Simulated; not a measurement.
A relaxation computed with an electronic-structure code, from input to last step.

```yaml
crystal:
  lattice:
    - [0.0, 4.3335344641, 4.3335344641]
    - [4.3335344641, 0.0, 4.3335344641]
    - [4.3335344641, 4.3335344641, 0.0]
  atoms:
    - { symbol: Zn, position: [0.25, 0.25, 0.25] }
    - { symbol: Zn, position: [0.0, 0.0, 0.0] }
    - { symbol: In, position: [0.625, 0.625, 0.125] }
    - { symbol: In, position: [0.625, 0.125, 0.625] }
    - { symbol: In, position: [0.125, 0.625, 0.625] }
    - { symbol: In, position: [0.625, 0.625, 0.625] }
    - { symbol: O, position: [0.3795237853, 0.3795237853, 0.3795237853] }
    - { symbol: O, position: [0.8614286442, 0.3795237853, 0.3795237853] }
    - { symbol: O, position: [0.3795237853, 0.8614286442, 0.3795237853] }
    - { symbol: O, position: [0.3795237853, 0.3795237853, 0.8614286442] }
    - { symbol: O, position: [0.8704762147, 0.8704762147, 0.3885713558] }
    - { symbol: O, position: [0.8704762147, 0.3885713558, 0.8704762147] }
    - { symbol: O, position: [0.8704762147, 0.8704762147, 0.8704762147] }
    - { symbol: O, position: [0.3885713558, 0.8704762147, 0.8704762147] }
basis:
  ecutwfc: 420
kpoints:
  mp_grid: { grid: [6, 6, 6] }
hamiltonian:
  xc: pbe
scf:
  occupations: { method: gaussian, width: 0.02 }
output:
  forces: true
  stress: true
  eigenvalues: true
relax:
  adjacent_minimum: "off"
  f_tol: 0.01
  max_steps: 30
```

```bash
dft run input.yaml --threads 4 --pin off --max-ram 10240MiB --backend cpu --events-out ev --progress --plain --runs-dir out
```

Computed with DFT PBE, scalar-relativistic, plane waves, PAW.

The volume is held at 0.88 times that of the relaxed cell.

Of 3 frames 3 are shown, positions in Å and forces in eV/Å; the SCF threshold varies from step to step.

```xyz
14
Lattice="0.0000 4.3335 4.3335 4.3335 0.0000 4.3335 4.3335 4.3335 0.0000" Properties=species:S:1:pos:R:3:forces:R:3 pbc="T T T" step=1 free_energy_over_end_meV_per_atom=0.42
Zn    2.1668    2.1668    2.1668    0.0000    0.0000    0.0000
Zn    0.0000    0.0000    0.0000    0.0000    0.0000    0.0000
In    3.2502    3.2502    5.4169    0.0000    0.0000    0.0000
In    3.2502    5.4169    3.2502    0.0000    0.0000    0.0000
In    5.4169    3.2502    3.2502    0.0000    0.0000    0.0000
In    5.4169    5.4169    5.4169    0.0000    0.0000    0.0000
O     3.2894    3.2894    3.2894   -0.1148   -0.1148   -0.1148
O     3.2894    5.3777    5.3777   -0.1148    0.1148    0.1148
O     5.3777    3.2894    5.3777    0.1148   -0.1148    0.1148
O     5.3777    5.3777    3.2894    0.1148    0.1148   -0.1148
O     5.4561    5.4561    7.5445   -0.1148   -0.1148    0.1148
O     5.4561    7.5445    5.4561   -0.1148    0.1148   -0.1148
O     7.5445    7.5445    7.5445    0.1148    0.1148    0.1148
O     7.5445    5.4561    5.4561    0.1148   -0.1148   -0.1148
14
Lattice="0.0000 4.3335 4.3335 4.3335 0.0000 4.3335 4.3335 4.3335 0.0000" Properties=species:S:1:pos:R:3:forces:R:3 pbc="T T T" step=2 free_energy_over_end_meV_per_atom=0.05
Zn    2.1668    2.1668    2.1668    0.0000    0.0000    0.0000
Zn    0.0000    0.0000    0.0000    0.0000    0.0000    0.0000
In    3.2502    3.2502    5.4169    0.0000    0.0000    0.0000
In    3.2502    5.4169    3.2502    0.0000    0.0000    0.0000
In    5.4169    3.2502    3.2502    0.0000    0.0000    0.0000
In    5.4169    5.4169    5.4169    0.0000    0.0000    0.0000
O     3.2865    3.2865    3.2865   -0.0382   -0.0382   -0.0382
O     3.2865    5.3806    5.3806   -0.0382    0.0382    0.0382
O     5.3806    3.2865    5.3806    0.0382   -0.0382    0.0382
O     5.3806    5.3806    3.2865    0.0382    0.0382   -0.0382
O     5.4532    5.4532    7.5474   -0.0382   -0.0382    0.0382
O     5.4532    7.5474    5.4532   -0.0382    0.0382   -0.0382
O     7.5474    7.5474    7.5474    0.0382    0.0382    0.0382
O     7.5474    5.4532    5.4532    0.0382   -0.0382   -0.0382
14
Lattice="0.0000 4.3335 4.3335 4.3335 0.0000 4.3335 4.3335 4.3335 0.0000" Properties=species:S:1:pos:R:3:forces:R:3 pbc="T T T" step=3 free_energy_over_end_meV_per_atom=0.00
Zn    2.1668    2.1668    2.1668    0.0000    0.0000    0.0000
Zn    0.0000    0.0000    0.0000    0.0000    0.0000    0.0000
In    3.2502    3.2502    5.4169    0.0000    0.0000    0.0000
In    3.2502    5.4169    3.2502    0.0000    0.0000    0.0000
In    5.4169    3.2502    3.2502    0.0000    0.0000    0.0000
In    5.4169    5.4169    5.4169    0.0000    0.0000    0.0000
O     3.2851    3.2851    3.2851    0.0000    0.0000    0.0000
O     3.2851    5.3820    5.3820    0.0000    0.0000    0.0000
O     5.3820    3.2851    5.3820    0.0000    0.0000    0.0000
O     5.3820    5.3820    3.2851    0.0000    0.0000    0.0000
O     5.4518    5.4518    7.5488    0.0000    0.0000    0.0000
O     5.4518    7.5488    5.4518    0.0000    0.0000    0.0000
O     7.5488    7.5488    7.5488    0.0000    0.0000    0.0000
O     7.5488    5.4518    5.4518    0.0000    0.0000    0.0000
```

Time: 30 s on 4 threads of AMD EPYC (Zen 3) (shared host), peak memory 0.76 GiB.